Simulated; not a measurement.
Find the missing element

Cell vectors (Å):

```
0.0000 3.7301 3.7301
3.7301 0.0000 3.7301
3.7301 3.7301 0.0000
```

| atom | a | b | c |
| --- | --- | --- | --- |
| X | 0.0000 | 0.0000 | 0.0000 |
| I | 0.5000 | 0.5000 | 0.5000 |

Method: LDA, all-electron LAPW, scalar-relativistic. k mesh 6×6×6, strains of ±0.005, fixed occupations.

Elastic constants of a crystal by Kohn-Sham DFT: slopes of the stress over finite engineering strains of the given cell, Voigt indices, Cartesian axes as in the cell vectors.

```tsv
index	elastic (GPa)
11	34.1
12	2.8
44	1.9
```

Question: All X atoms are one element. Which one was computed?

Answer: Cs; the crystal is CsI (Fm-3m, a database entry that needn't be its stable phase).

The LDA elastic-constant run behind this (2 atoms in its input) took 2 min (wall time) on one thread of Arm Neoverse N1, with a peak memory of 0.33 GiB. The host was shared with other jobs. The program was a development build.
